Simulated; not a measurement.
# Bi2Se3 (Paraguanajuatite) (R-3m): a series of runs

One crystal, Bi2Se3 (Paraguanajuatite), is run at these levels: PBE+D3(BJ), revPBE, PBE; tasks: relaxation of cell and atoms, single point.

All numbers are computed with an electronic-structure code; they aren't measurements. Logs are shortened: lines on timing, memory, paths and dates and some standing lists are left out, and cuts for length are marked.

### 1 Starting point

The structure is trigonal, space group R-3m (No. 166). Conventional cell: a = 4.143 Å, b = 4.143 Å, c = 28.636 Å, α = 90.00°, β = 90.00°, γ = 120.00°. Bi (site symmetry 3m) has 6 Se at 2.85 to 3.07 Å as nearest neighbours. Around Se (site symmetry 3m) lie 3 Bi at 2.85 Å. Se (site symmetry -3m) has 6 Bi at 3.07 Å as nearest neighbours.

### 2 Relaxation of cell and atoms, PBE+D3(BJ)

The input, input.yaml:

```yaml
crystal:
  lattice:
    - [2.0715, 1.1959810826, 9.5453333333]
    - [-2.0715, 1.1959810826, 9.5453333333]
    - [0.0, -2.3919621653, 9.5453333333]
  atoms:
    - { symbol: Bi, position: [0.5992, 0.5992, 0.5992] }
    - { symbol: Bi, position: [0.4008, 0.4008, 0.4008] }
    - { symbol: Se, position: [0.7883, 0.7883, 0.7883] }
    - { symbol: Se, position: [0.2117, 0.2117, 0.2117] }
    - { symbol: Se, position: [0.0, 0.0, 0.0] }
hamiltonian:
  xc: pbe
  pseudopotentials: { kind: paw }
  dispersion: d3bj
kpoints:
  mp_grid: { grid: [8, 8, 8] }
scf:
  occupations: { method: fermi_dirac, width: 0.05 }
output:
  forces: true
  stress: true
relax:
  f_tol: 0.01
  max_steps: 40
  cell: { stress_tol: 0.05 }
```

Potentials or basis: built-in PAW.

On the command line:

```sh
$ dft run input.yaml --threads 2 --pin off --max-ram 5120MiB --backend cpu --events-out ev --progress --plain --runs-dir out
```

What it wrote:

```text
Warning: RAYON_NUM_THREADS=2 ignored (pool sized by the plan → 2); use --threads N
basis.fft_grid_basis auto: the FFT boxes are laid along the combinations [[1, 0, -1], [0, 1, -1], [0, 0, 1]] of the cell's own vectors, 4.143, 4.143 and 9.840 Å long. The dense box has 30×30×72 points. Along the cell's own vectors, as sized, it would have 72×72×72, 5.76 times as many. Of the 12 symmetry operations that the crystal satisfies within crystal.symmetry.tolerance (time reversal apart; of a slab, those that keep its plane) the dense box along the cell's own vectors carries 12, and the one as laid loses 8 of those. basis.fft_grid_basis: typed keeps the cell's own vectors: state it where this run's energies or levels are differenced outside the engine with another run's, or held beside a run that keeps those vectors.
Engine: dft, aarch64-unknown-linux-gnu
Pseudopotentials: kind: paw
Pseudopotential: Bi, paw, valence charge 15, recommended cutoff 420 eV (normal), Bi.paw
Pseudopotential: Se, paw, valence charge 16, recommended cutoff 420 eV (normal), Se.paw
Functional definition: PBE
  parameter kappa = 0.804
  parameter beta = 0.06672455060314922
  exchange = pbe_x(kappa = kappa, mu = beta*pi^2/3)
  correlation = pbe_c(beta = beta)
Crystal: 5 atoms, lattice volume = 141.890 Å³
Basis set: ecut = 420 eV, 2743 PW (Γ), FFT grids on a1−a3, a2−a3, a3, exchange–correlation on 60×60×144 points (8 copies of the dense FFT grid, shifted against one another)
Bands: 47, of which v1, the nominal top of the filled ones, is band 39 counted from 1 (38 counted from 0)
Symmetry: 12 space group operations
Space group: R-3m (ITA 166), of the structure as read, at distance tolerance 5.2e-5 Å
k-points: 65 of 512
Non-local potential: Bi, projectors of the file, l = 0: 2, l = 1: 2, l = 2: 2, l = 3: 2
Non-local potential: Se, projectors of the file, l = 0: 2, l = 1: 2, l = 2: 3, l = 3: 1
PAW form: soft (Blöchl's): semilocal exchange-correlation on the pseudo side does not see the compensation charge
PAW one-centre angular grid: Bi, 590 points (default); XC on 64 Gauss nodes
PAW one-centre angular grid: Se, 590 points (default); XC on 64 Gauss nodes
Initial density: superposition of atomic densities (neutral atoms: chi_scale 0, normalization atom), corrected by the library's trained network
Initial wavefunctions: pseudopotential atomic-orbital guess
Functional: x = pbe(κ = 0.804, μ = 0.2195149727645171), c = pbe(β = 0.06672455060314922)
SCF iter   1: F=—  HF=-41204.217489 eV  |F-HF|=—  |Δ(HF+E_count)|=         —  Δρ=1.24e-3  dr2=3.26e-3  ethr=1.77e-3  ⟨swp⟩=8.3  Hψ=12428  notcnv=0  defer=8
preconditioner: auto → Resta (q_TF=auto, 2.469 Å⁻¹)  ε∞=4.1  [insulator: Δε(μ)=0.207 eV  Ē_g=9.365 eV  σ=0.050 eV  W_gap=0.78  n_scr=36 (ndim 8)  ℏωp=16.5 eV  f_vac=0.033  D(μ)=0.02/eV (n_scr^D=0)  ε∞_Penn≈4.1]
SCF iter   2: F=—  HF=-41204.215726 eV  |F-HF|=—  |Δ(HF+E_count)|=   1.76e-3  Δρ=5.91e-4  dr2=4.64e-4  ethr=4.18e-6  ⟨swp⟩=2.0  Hψ=6064  notcnv=0  defer=28
SCF iter   3: F=—  HF=-41204.215888 eV  |F-HF|=—  |Δ(HF+E_count)|=   1.62e-4  Δρ=2.98e-4  dr2=1.28e-4  ethr=5.94e-7  ⟨swp⟩=2.1  Hψ=3777  notcnv=0  defer=28
SCF iter   4: F=—  HF=-41204.216002 eV  |F-HF|=—  |Δ(HF+E_count)|=   1.14e-4  Δρ=1.03e-4  dr2=4.16e-5  ethr=1.65e-7  ⟨swp⟩=2.0  Hψ=4486  notcnv=0  defer=28
SCF iter   5: F=—  HF=-41204.216008 eV  |F-HF|=—  |Δ(HF+E_count)|=   5.55e-6  Δρ=4.09e-5  dr2=3.37e-6  ethr=5.34e-8  ⟨swp⟩=3.0  Hψ=5518  notcnv=0  defer=28
SCF iter   6: F=—  HF=-41204.216011 eV  |F-HF|=—  |Δ(HF+E_count)|=   3.18e-6  Δρ=1.24e-5  dr2=3.56e-7  ethr=4.33e-9  ⟨swp⟩=2.0  Hψ=5502  notcnv=0  defer=28
SCF iter   7: F=-41204.216011 eV  HF=-41204.216011 eV  |F-HF|=3.19e-8  |Δ(HF+E_count)|=   3.24e-7  Δρ=5.18e-6  dr2=4.04e-8  ethr=1.28e-10  ⟨swp⟩=5.0  Hψ=11476  notcnv=0
SCF 1 converged in 7 iterations: F = -41204.216011 eV  dr2 = 4.04e-8
relax step   1: F+E_penalty+E_count = -41204.21601107 eV  Δ(F+E_penalty+E_count) = +0.000e0 eV  max|allowed force component| = 1.660e-1 eV/Å  Δτ_max = 0.0000 Å  P = +0.189 GPa  Ω = 141.890 Å³  (7 SCF iters, dr2 threshold 1.00e-7 eV, accepted)
Crystal: 5 atoms, lattice volume = 141.622 Å³
Initial density: handed on by an earlier stage of this run
Initial wavefunctions: those handed on with the density
iter 1 solved again at ethr=7.93e-6 eV; its pass at ethr=3.10e-3 eV (dr2=6.19e-3 eV) is discarded
SCF iter   1: F=—  HF=-41204.215623 eV  |F-HF|=—  |Δ(HF+E_count)|=         —  Δρ=1.85e-3  dr2=6.12e-3  ethr=7.93e-6  ⟨swp⟩=2.0  Hψ=12302  notcnv=0
preconditioner: auto → Resta (q_TF=auto, 2.470 Å⁻¹)  ε∞=4.1  [insulator: Δε(μ)=0.155 eV  Ē_g=9.321 eV  σ=0.050 eV  W_gap=0.65  n_scr=36 (ndim 8)  ℏωp=16.5 eV  f_vac=0.031  D(μ)=0.03/eV (n_scr^D=0)  ε∞_Penn≈4.1]
SCF iter   2: F=—  HF=-41204.214098 eV  |F-HF|=—  |Δ(HF+E_count)|=   1.52e-3  Δρ=7.96e-4  dr2=1.57e-3  ethr=7.85e-6  ⟨swp⟩=2.0  Hψ=3661  notcnv=0
SCF iter   3: F=—  HF=-41204.213779 eV  |F-HF|=—  |Δ(HF+E_count)|=   3.19e-4  Δρ=4.14e-4  dr2=4.30e-4  ethr=2.02e-6  ⟨swp⟩=2.2  Hψ=3793  notcnv=0
SCF iter   4: F=—  HF=-41204.213721 eV  |F-HF|=—  |Δ(HF+E_count)|=   5.74e-5  Δρ=1.22e-4  dr2=5.60e-5  ethr=5.51e-7  ⟨swp⟩=2.5  Hψ=4698  notcnv=0
[... 33 lines left out ...]
Crystal: 5 atoms, lattice volume = 140.994 Å³
Basis set: ecut = 420 eV, 2713 PW (Γ), FFT grids on a1−a3, a2−a3, a3, exchange–correlation on 60×60×144 points (8 copies of the dense FFT grid, shifted against one another)
iter 1 solved again at ethr=3.49e-8 eV; its pass at ethr=3.10e-3 eV (dr2=2.72e-5 eV) is discarded
SCF iter   1: F=—  HF=-41204.221010 eV  |F-HF|=—  |Δ(HF+E_count)|=         —  Δρ=1.37e-4  dr2=1.76e-5  ethr=3.49e-8  ⟨swp⟩=3.0  Hψ=15380  notcnv=0
preconditioner: auto → Resta (q_TF=auto, 2.472 Å⁻¹)  ε∞=4.1  [insulator: Δε(μ)=0.161 eV  Ē_g=9.357 eV  σ=0.050 eV  W_gap=0.67  n_scr=36 (ndim 8)  ℏωp=16.5 eV  f_vac=0.029  D(μ)=0.03/eV (n_scr^D=0)  ε∞_Penn≈4.1]
SCF iter   2: F=—  HF=-41204.221000 eV  |F-HF|=—  |Δ(HF+E_count)|=   1.02e-5  Δρ=6.94e-5  dr2=4.28e-6  ethr=2.26e-8  ⟨swp⟩=2.0  Hψ=4568  notcnv=0
SCF iter   3: F=—  HF=-41204.220995 eV  |F-HF|=—  |Δ(HF+E_count)|=   5.06e-6  Δρ=2.23e-5  dr2=2.03e-6  ethr=5.49e-9  ⟨swp⟩=3.0  Hψ=5600  notcnv=0
SCF iter   4: F=—  HF=-41204.220995 eV  |F-HF|=—  |Δ(HF+E_count)|=   4.87e-9  Δρ=8.24e-6  dr2=2.35e-7  ethr=2.60e-9  ⟨swp⟩=1.6  Hψ=3246  notcnv=0
SCF iter   5: F=—  HF=-41204.220995 eV  |F-HF|=—  |Δ(HF+E_count)|=   5.97e-8  Δρ=2.76e-6  dr2=1.81e-8  ethr=3.01e-10  ⟨swp⟩=2.0  Hψ=5527  notcnv=0
SCF iter   6: F=-41204.220995 eV  HF=-41204.220995 eV  |F-HF|=1.80e-9  |Δ(HF+E_count)|=   8.42e-9  Δρ=1.05e-6  dr2=2.64e-9  ethr=2.05e-11  ⟨swp⟩=4.4  Hψ=10992  notcnv=0
SCF 5 converged in 6 iterations: F = -41204.220995 eV  dr2 = 2.64e-9
relax step   5: F+E_penalty+E_count = -41204.22099461 eV  Δ(F+E_penalty+E_count) = -1.062e-4 eV  max|allowed force component| = 4.022e-3 eV/Å  Δτ_max = 0.0026 Å  P = -0.003 GPa  Ω = 140.994 Å³  energy of the carried Pulay correction = +1.275e-4 eV  (6 SCF iters, dr2 threshold 1.60e-8 eV, accepted)
Initial wavefunctions: pseudopotential atomic-orbital guess (no wavefunctions were taken with the density)
iter 1 solved again at ethr=1.60e-7 eV; its pass at ethr=3.10e-3 eV (dr2=1.25e-4 eV) is discarded
SCF iter   1: F=—  HF=-41204.220890 eV  |F-HF|=—  |Δ(HF+E_count)|=         —  Δρ=8.46e-6  dr2=2.19e-8  ethr=1.60e-7  ⟨swp⟩=3.2  Hψ=21094  notcnv=0
eigensolver tolerance schedule: the retry pair's looser diagonalisation over-reported the residual by 5705.39 of it (diagonalisation noise at 0.42 of the residual, at the tolerance the schedule requests for it); recorded, not acted on — ethr = c·dr2/N_el stays at c = 1.0e-1
SCF iter   2: F=—  HF=-41204.220867 eV  |F-HF|=—  |Δ(HF+E_count)|=   2.36e-5  Δρ=4.29e-6  dr2=5.58e-9  ethr=2.80e-11  ⟨swp⟩=3.2  Hψ=6540  notcnv=0
SCF iter   3: F=—  HF=-41204.220867 eV  |F-HF|=—  |Δ(HF+E_count)|=   7.34e-9  Δρ=1.16e-6  dr2=1.16e-9  ethr=7.16e-12  ⟨swp⟩=2.0  Hψ=3829  notcnv=0
SCF iter   4: F=—  HF=-41204.220867 eV  |F-HF|=—  |Δ(HF+E_count)|=  8.51e-10  Δρ=2.72e-7  dr2=3.22e-10  ethr=1.49e-12  ⟨swp⟩=2.0  Hψ=4939  notcnv=0
SCF iter   5: F=-41204.220867 eV  HF=-41204.220867 eV  |F-HF|=4.37e-11  |Δ(HF+E_count)|=  5.82e-11  Δρ=1.36e-7  dr2=4.65e-11  ethr=1.00e-12  ⟨swp⟩=3.9  Hψ=12971  notcnv=0
SCF 6 converged in 5 iterations: F = -41204.220867 eV  dr2 = 4.65e-11
relax step   6: F+E_penalty+E_count = -41204.22086657 eV  Δ(F+E_penalty+E_count) = +1.280e-4 eV  max|allowed force component| = 4.014e-3 eV/Å  Δτ_max = 0.0000 Å  P = -0.003 GPa  Ω = 140.994 Å³  stress off target by 1.45e-2 GPa  SCF on the basis re-selected at this cell (its energy is not comparable with the rows above)  (5 SCF iters)
basis re-selected at this cell: Δ(F+E_penalty+E_count) = +1.280e-4 eV, ΔP = +0.000 GPa vs the last step (what re-selecting the basis moved, of the pressure what is left beyond the Pulay correction that the steps carried, after the strain that the cell walked since its last selection, with what the two solves' SCF thresholds leave and, on support functions, any second-order correction that the steps lacked; it is no measure of the basis error at this ecutwfc). This SCF's stress stands 1.45e-2 GPa from its target on what of the cell is left free (relax.cell.stress_tol is 5.00e-2 GPa) and its largest allowed force component is 4.01e-3 eV/Å (relax.f_tol is 1.00e-2 eV/Å): within both
SCF converged after 5 iterations
Free energy (F): -41204.220867 eV
Harris-Foulkes:  -41204.220867 eV  (|F-HF|=4.37e-11)
Internal energy: -41204.220623 eV  (E = F + TS)
E sigma→0 (E₀):  -41204.220745 eV
Entropy (-TS):   -0.000244 eV (-0.049 meV/atom)
Fermi energy:    9.307139 eV
--- Per-component energies (eV) ---
  E_band       = -1332.026114
  E_kinetic    = 957.696500
  E_local      = -10290.015451  (includes V_loc(G=0)·N_el)
  E_nonlocal   = -663.282209
  E_hartree    = 4581.565166
  E_xc         = -616.974055
  E_vxc        = -584.851573  (∫ρ·V_xc dr)
  E_paw        = -27059.134867  (= ΣΔE_a)
  E_vpaw       = 85.299040  (= ΣTr[D̂ρ^β])
  E_aug_tail   = -0.002627  (compensation charges beyond the density's cutoff)
  E_ewald      = -8112.056710
  E_disp       = -2.016371  (pairwise vdW)
  E_smearing   = -0.000244  (= −TS)
  E_closure    = 0.000000  (closes the sum)
  Σ components = -41204.220867   (vs F -41204.220867, Δ=0.00e0)
--- Forces (eV/Å), atoms counted from 1 ---
  atom   1  Bi    -0.00000000     0.00000000    -0.00401368
  atom   2  Bi     0.00000000    -0.00000000     0.00401368
  atom   3  Se    -0.00000000     0.00000000    -0.00348411
  atom   4  Se     0.00000000    -0.00000000     0.00348411
  atom   5  Se    -0.00000000    -0.00000000    -0.00000000
  max |Σ_I F_I| component: 1.73e-18 eV/Å
--- Stress (GPa, compression-positive) ---
        0.002779       0.000000      -0.000000
        0.000000       0.002779       0.000000
       -0.000000       0.000000      -0.014531
  P = ⅓ Tr σ = -0.0030 GPa (-0.030 kbar)
--- Relaxed structure (5 steps of the walk, 4 accepted, 1 SCFs on fresh bases) ---
  F+E_penalty+E_count = -41204.22086657 eV   max|allowed force component| = 4.014e-3 eV/Å   (the final SCF, on the basis selected at the relaxed cell)
  cell:  # Å, volume = 140.9941 Å³
    - [2.072019300645866, 1.196280900977437, 9.480314924936785]
    - [-2.072019300645866, 1.196280900977437, 9.480314924936785]
    - [-1.7003875380220072e-33, -2.3925618020045327, 9.480314924930518]
  atoms:
    - { symbol: Bi, position: [0.5991148794029293, 0.5991148794029293, 0.5991148794029294] }
    - { symbol: Bi, position: [0.40088512059707077, 0.40088512059707077, 0.4008851205970708] }
    - { symbol: Se, position: [0.7895355157591001, 0.7895355157591001, 0.7895355157591] }
    - { symbol: Se, position: [0.2104644842409001, 0.2104644842409001, 0.21046448424090014] }
    - { symbol: Se, position: [1.817352433280068e-20, 1.817352433280056e-20, 1.8173524332882445e-20] }
```

Wall time 69 s (2 threads of Arm Neoverse V1, shared host); peak memory 0.63 GiB.

Results:

| Quantity | Value |
| --- | --- |
| Free energy | -41204.2209 eV |
| Relaxed volume | 28.20 Å³/atom |
| Relaxed cell | a = 9.778 Å, b = 9.778 Å, c = 9.778 Å, α = 24.47°, β = 24.47°, γ = 24.47° |
| Space group after relaxing (to 0.05 Å) | R-3m (No. 166) |
| Energy gained by relaxing | 1.0 meV/atom |
| Ionic steps | 5 |
| Pressure after relaxing | 0.0 GPa |
| Largest force after relaxing | 0.004 eV/Å |

Forces in eV/Å, atoms in the order of the input:
```
Bi   0.000  0.000 -0.004
Bi   0.000  0.000  0.004
Se   0.000  0.000 -0.003
Se   0.000  0.000  0.003
Se   0.000  0.000  0.000
```

The path:
```tsv
step	energy change (eV)	largest force (eV/Å)	volume (Å³)
1	0.0000	0.1660	141.89
2	-0.0042	0.0273	141.67
3	-0.0049	0.0030	141.09
4	-0.0050	0.0040	140.99
5	-0.0049	0.0040	140.99
```

Final structure:
```
Bi Se
1.0
     2.07202    1.19628    9.48031
    -2.07202    1.19628    9.48031
     0.00000   -2.39256    9.48031
Bi Se
2 3
Direct
  0.59911 0.59911 0.59911
  0.40089 0.40089 0.40089
  0.78954 0.78954 0.78954
  0.21046 0.21046 0.21046
  0.00000 0.00000 0.00000
```

Caveat: the plane-wave basis is chosen anew once the cell has moved, so the energies of steps on either side of that aren't comparable; spin-orbit coupling is left out, which moves the levels of the heavy elements.

### 3 Relaxation of cell and atoms, revPBE

input.yaml, as its differences from that of step 2:

```diff
@@ -12,5 +12,4 @@
 hamiltonian:
-  xc: pbe
+  xc: revpbe
   pseudopotentials: { kind: paw }
-  dispersion: d3bj
 kpoints:
```

Potentials or basis: built-in PAW.

On the command line:

```sh
$ dft run input.yaml --threads 2 --pin off --max-ram 5120MiB --backend cpu --events-out ev --progress --plain --runs-dir out
```

Run time: 3.3 min. Hardware: 2 threads of Arm Neoverse V1, shared host; peak memory 0.72 GiB.

It converged, with:

| Item | Value |
| --- | --- |
| Free energy | -41237.4895 eV |
| Relaxed volume | 37.69 Å³/atom |
| Relaxed cell | a = 12.453 Å, b = 12.453 Å, c = 12.453 Å, α = 19.51°, β = 19.51°, γ = 19.51° |
| Space group after relaxing (to 0.05 Å) | R-3m (No. 166) |
| Energy gained by relaxing | 51.0 meV/atom |
| Ionic steps | 14 |
| Pressure after relaxing | 0.0 GPa |
| Band gap on the k mesh | 0.90 eV |

Forces on the atoms (eV/Å):
```
Bi   0.000  0.000 -0.001
Bi   0.000  0.000  0.001
Se   0.000  0.000 -0.003
Se   0.000  0.000  0.003
Se   0.000  0.000  0.000
```

Step by step:
| step | energy change (eV) | largest force (eV/Å) | volume (Å³) |
| --- | --- | --- | --- |
| 1 | 0.0000 | 0.1606 | 141.89 |
| 2 | -0.0948 | 0.4610 | 160.33 |
| 3 | -0.1721 | 0.0225 | 159.57 |
| 4 | -0.1994 | 0.0843 | 161.07 |
| 5 | -0.2192 | 0.0632 | 166.39 |
| 6 | -0.2228 | 0.1020 | 171.45 |
| 7 | -0.2243 | 0.0036 | 170.89 |
| 8 | -0.2368 | 0.0048 | 170.89 |
| 9 | -0.2441 | 0.0198 | 174.97 |
| 10 | -0.2512 | 0.0024 | 181.79 |
| 11 | -0.2524 | 0.0031 | 184.49 |
| 12 | -0.2528 | 0.0051 | 188.85 |
| 13 | -0.2528 | 0.0025 | 188.44 |
| 14 | -0.2552 | 0.0029 | 188.44 |

Final structure:
```
Bi Se
1.0
     2.11050    1.21850   12.21245
    -2.11050    1.21850   12.21245
     0.00000   -2.43700   12.21245
Bi Se
2 3
Direct
  0.61305 0.61305 0.61305
  0.38695 0.38695 0.38695
  0.76286 0.76286 0.76286
  0.23714 0.23714 0.23714
  0.00000 0.00000 0.00000
```

Caveat: the volume moved by over 15 %; the plane-wave basis is chosen anew once the cell has moved, so the energies of steps on either side of that aren't comparable; spin-orbit coupling is left out, which as a rule narrows the gap of such compounds by several tenths of an eV; the volume moved by +33 % from the deposited cell, more than functionals usually miss; the PAW data sets come from PBE, with cores solved anew for the run's functional, which leaves a small shift of forces and pressure. Zero-point motion and thermal expansion aren't in these numbers.

### 4 Single point, PBE

input.yaml, as its differences from that of step 3:

```diff
@@ -12,3 +12,3 @@
 hamiltonian:
-  xc: revpbe
+  xc: pbe
   pseudopotentials: { kind: paw }
@@ -18,2 +18,4 @@
   occupations: { method: fermi_dirac, width: 0.05 }
+basis:
+  ecutwfc: "250 eV"
 output:
@@ -21,5 +23,2 @@
   stress: true
-relax:
-  f_tol: 0.01
-  max_steps: 40
-  cell: { stress_tol: 0.05 }
+  eigenvalues: true
```

On the command line:

```sh
$ dft run input.yaml --threads 2 --pin off --max-ram 5120MiB --backend cpu --events-out ev --progress --plain --runs-dir out
```

Run time: 5.7 s. Hardware: 2 threads of Arm Neoverse V1, shared host; peak memory 0.45 GiB.

It converged, with:

```
Free energy            : -41199.0039 eV
Pressure               : 2.6 GPa
Largest force          : 0.154 eV/Å
Band gap on the k mesh : 0.24 eV, direct
```

Forces on the atoms (eV/Å):
```
Bi   0.000  0.000  0.154
Bi   0.000  0.000 -0.154
Se   0.000  0.000  0.132
Se   0.000  0.000 -0.132
Se   0.000  0.000  0.000
```

Levels at points of the mesh, in eV from the valence-band top:
```csv
k point,band 35,band 36,band 37,band 38,band 39,band 40,band 41,band 42,band 43,band 44
"(0.00, 0.00, 0.00)",-1.85,-1.85,-1.22,-1.22,0.00,0.24,1.45,1.45,2.16,2.79
"(0.00, 0.00, -0.50)",-3.00,-2.97,-2.15,-1.24,-0.56,0.88,1.99,3.00,3.19,4.09
"(0.00, -0.50, -0.50)",-2.55,-1.88,-1.87,-1.65,-1.01,1.36,2.01,2.63,3.03,3.58
"(-0.50, -0.50, -0.50)",-1.61,-1.55,-1.39,-1.39,-0.42,0.66,1.76,1.76,2.10,2.45
```

Caveat: the pressure holds a Pulay correction of +27.7 GPa for the finite cutoff; spin-orbit coupling is left out, which as a rule narrows the gap of such compounds by several tenths of an eV; the cutoff lies under the one recommended for these potentials. A k mesh can miss the band edges.

### 5 Summary

```tsv
task	level	cell	cutoff (eV)	gap on the mesh (eV)	pressure (GPa)	relaxed volume (Å³/atom)
relaxation of cell and atoms	PBE+D3(BJ)	relaxed	420	-	0.0	28.20
relaxation of cell and atoms	revPBE	relaxed	420	0.90	0.0	37.69
single point	PBE	as given	250	0.24	2.6	-
```

Alike in all rows: potentials or basis built-in PAW; no spin polarisation; k mesh 8 × 8 × 8; smearing fermi-dirac 0.05 eV.

Caveats: the plane-wave basis is chosen anew once the cell has moved, so the energies of steps on either side of that aren't comparable (some runs); spin-orbit coupling is left out, which as a rule narrows the gap of such compounds by several tenths of an eV (some runs); spin-orbit coupling is left out, which moves the levels of the heavy elements (some runs); the volume moved by over 15 % (some runs); the volume moved by +33 % from the deposited cell, more than functionals usually miss (some runs); the PAW data sets come from PBE, with cores solved anew for the run's functional, which leaves a small shift of forces and pressure (some runs); the pressure holds a Pulay correction of +27.7 GPa for the finite cutoff (some runs).

Absolute energies hang on the potentials; compare differences alone.
